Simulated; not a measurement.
# LiC: a line through an energy map, part 2 of 2

One line of a two-coordinate grid on LiC (Immm, No. 71; 4 atoms in the cell): shift of C3 along [0 1 0] is varied, at volume per atom at fixed shape = 10.86 Å³.

DFT PBEsol, scalar-relativistic, plane waves, PAW.

## Step 8: Variant: xc r2scan

Contents of input.yaml:

```yaml
crystal:
  lattice:
    - [-1.7585146447, 2.3645262658, 2.6105961652]
    - [1.7585146447, -2.3645262658, 2.6105961652]
    - [1.7585146447, 2.3645262658, -2.6105961652]
  atoms:
    - { symbol: Li, position: [0.7385573438, 0.2385573438, 0.5] }
    - { symbol: Li, position: [0.2614426562, 0.7614426562, 0.5] }
    - { symbol: C, position: [0.151592587, 0.0, 0.151592587] }
    - { symbol: C, position: [0.848407413, 0.0, 0.848407413] }
basis:
  ecutwfc: 520.0
kpoints:
  mp_grid: { grid: [8, 8, 8] }
hamiltonian:
  xc: r2scan
  pseudopotentials: { kind: paw }
scf:
  occupations: { method: gaussian, width: 0.05 }
output:
  forces: true
  eigenvalues: true
  stress: true
```

Run with:

```console
$ dft run input.yaml --threads 1 --pin off --max-ram 2048MiB --backend cpu --events-out ev --progress --plain --runs-dir out
```

What it wrote (excerpt; [...] marks lines left out):

```text
Warning: RAYON_NUM_THREADS=1 ignored (pool sized by the plan → 1); use --threads N
[...]
Pseudopotentials: kind: paw
Pseudopotential: Li, paw, valence charge 3, recommended cutoff 500 eV (meta_gga), Li.paw
Pseudopotential: C, paw, valence charge 4, recommended cutoff 500 eV (meta_gga), C.paw
Functional definition: r2SCAN
[...]
Crystal: 4 atoms, lattice volume = 43.420 Å³
Basis set: ecut = 520 eV, 1171 PW (Γ), exchange–correlation on 120×120×120 points (64 copies of the dense FFT grid, shifted against one another)
Bands: 11, of which v1, the nominal top of the filled ones, is band 7 counted from 1 (6 counted from 0)
Symmetry: 8 space group operations
Space group: Immm (ITA 71), of the structure as read, at distance tolerance 3.5e-5 Å
k-points: 95 of 512
[...]
SCF iter   1: F=—  HF=-912.781966 eV  |F-HF|=—  |Δ(HF+E_count)|=         —  Δρ=5.37e-3  dr2=5.22e-3  dr2_τ=1.49e-1  ethr=1.77e-3  ⟨swp⟩=4.8  Hψ=5554  notcnv=0
[...]
SCF iter   6: F=-912.836412 eV  HF=-912.836412 eV  |F-HF|=2.30e-9  |Δ(HF+E_count)|=   2.47e-7  Δρ=4.99e-6  dr2=6.12e-9  dr2_τ=6.78e-10  ethr=7.14e-10  ⟨swp⟩=6.0  Hψ=5090  notcnv=0
[...]
SCF converged after 6 iterations
Free energy (F): -912.836412 eV
[...]
E sigma→0 (E₀):  -912.836412 eV
Fermi energy:    2.930396 eV
[...]
--- Forces (eV/Å), atoms counted from 1 ---
  atom   1  Li     0.00000000     0.00000000     0.27543638
  atom   2  Li     0.00000000    -0.00000000    -0.27543638
  atom   3  C     -0.00000000    -9.30049955     0.00000000
  atom   4  C      0.00000000     9.30049955    -0.00000000
[...]
--- Stress (GPa, compression-positive) ---
        3.379972       0.000000       0.000000
        0.000000     -36.404310      -0.000000
        0.000000      -0.000000       4.897086
  P = ⅓ Tr σ = -9.3758 GPa (-93.758 kbar)
--- Band table (eV; the first three rows and the last of 95) ---
  k-point 0: bands = ["-42.8328", "-42.7721", "-10.8218", "-1.8542", "-0.5024", "1.8107", "1.9426", "3.9182", "7.0338", "10.0954", "12.9586"]
[...]
```

Run time: 14 s. Hardware: 1 thread of Arm Neoverse N1, shared host; peak memory 0.44 GiB.

```
    run     ending   energy change  pressure (GPa)  gap (eV)  force (eV/Å)  cycles   time
 step 7  converged               -            -9.8      1.67          8.61       6  8.8 s
variant  converged  not comparable            -9.4      1.98          9.30       6   14 s
```

Total energies don't compare across a change of functional; the pressure goes from -9.8 to -9.4 GPa, the gap on the mesh goes from 1.67 to 1.98 eV and the largest force goes from 8.61 to 9.30 eV/Å. Meta-GGAs of this kind usually give somewhat wider gaps than GGAs.

## Step 9: The run at (0.15 Å, 10.86 Å³)

Contents of input.yaml:

```yaml
crystal:
  lattice:
    - [-1.7585146447, 2.3645262658, 2.6105961652]
    - [1.7585146447, -2.3645262658, 2.6105961652]
    - [1.7585146447, 2.3645262658, -2.6105961652]
  atoms:
    - { symbol: Li, position: [0.7385573438, 0.2385573438, 0.5] }
    - { symbol: Li, position: [0.2614426562, 0.7614426562, 0.5] }
    - { symbol: C, position: [0.1619985572, 0.0, 0.1619985572] }
    - { symbol: C, position: [0.8380014428, 0.0, 0.8380014428] }
basis:
  ecutwfc: 520.0
kpoints:
  mp_grid: { grid: [8, 8, 8] }
hamiltonian:
  xc: pbesol
  pseudopotentials: { kind: paw }
scf:
  occupations: { method: gaussian, width: 0.05 }
output:
  forces: true
  stress: true
  eigenvalues: true
  write_density: true
  write_potential: true
  elf: true
  volumetric_format: npy
```

Run with:

```console
$ dft run input.yaml --threads 1 --pin off --max-ram 2048MiB --backend cpu --events-out ev --progress --plain --runs-dir out
```

What it wrote (excerpt; [...] marks lines left out):

```text
[...]
SCF converged after 6 iterations
Free energy (F): -897.249667 eV
[...]
E sigma→0 (E₀):  -897.249667 eV
Fermi energy:    2.837859 eV
[...]
--- Forces (eV/Å), atoms counted from 1 ---
  atom   1  Li     0.00000000     0.00000000     0.43934853
  atom   2  Li     0.00000000    -0.00000000    -0.43934853
  atom   3  C     -0.00000000   -10.23883061     0.00000000
  atom   4  C      0.00000000    10.23883061    -0.00000000
[...]
--- Stress (GPa, compression-positive) ---
        1.625971       0.000000       0.000000
        0.000000     -42.133425      -0.000000
        0.000000      -0.000000       3.810554
  P = ⅓ Tr σ = -12.2323 GPa (-122.323 kbar)
--- Band table (eV; the first three rows and the last of 95) ---
  k-point 0: bands = ["-40.5845", "-40.5170", "-9.4366", "-1.5991", "-0.2030", "2.2578", "2.3898", "3.2859", "6.2793", "9.3316", "12.1445"]
[...]
```

It took 9.1 s on 1 thread of Arm Neoverse N1, shared host; peak memory 0.34 GiB.

On the map this point reads 469 meV/atom.

## Step 10: The line in numbers

What follows sums up all 2 parts.

| shift of C3 along [0 1 0], its symmetry partners moved as symmetry demands (measured in the relaxed cell) (Å) | step | energy (meV/atom) | slope (meV/atom per Å) | pressure (GPa) | band gap on the k-mesh (eV) | largest force on an atom (eV/Å) |
| --- | --- | --- | --- | --- | --- | --- |
| −0.15 | – | 1893 | −32360 | 74 | 4.46 | 66 |
| −0.10 | 3 | 715 | −16119 | 41 | 4.21 | 33 |
| −0.05 | 4 | 173 | −6420 | 19 | 3.77 | 13 |
| 0.00 | 5 | 7 | −719 | 4 | 3.17 | 1 |
| 0.05 | 6 | 60 | 2518 | −5 | 2.54 | 5 |
| 0.10 | 7 | 234 | 4238 | −10 | 1.67 | 9 |
| 0.15 | 9 | 469 | 5039 | −12 | 0.90 | 10 |

Energies count from the relaxed crystal. Rows without a step come from runs not printed here or follow by symmetry. Slopes come from the forces (and the stress, where the cell changes), not from differences of energies.

```
                                        run                                                                                            outcome
step 8, run with xc r2scan (against step 7)  converged; the pressure goes from -9.8 to -9.4 GPa; the gap on the mesh goes from 1.67 to 1.98 eV
```

In words: The lowest point of the line is at 0.00 Å, 7 meV/atom from the zero. A fit to energies and slopes at the lowest point and its two neighbours puts the minimum at 0.009 Å, with a curvature of about 77000 meV/atom per Å². The well is lopsided: two grid steps out, the energy rises by 708 meV/atom towards smaller values and 227 meV/atom towards larger ones. The highest point computed, at −0.15 Å, lies 1886 meV/atom above the lowest. This is one cut through a surface in two coordinates; the map's lowest point lies off it. A rigid map gives upper bounds: relaxing the other coordinates can only lower a point. Where forces pass 15 eV/Å atoms stand far too close, the PAW spheres overlap strongly and those numbers are rough.

These are semilocal Kohn-Sham gaps, which aren't the measured quantity. Such gaps usually fall short of the measured ones.
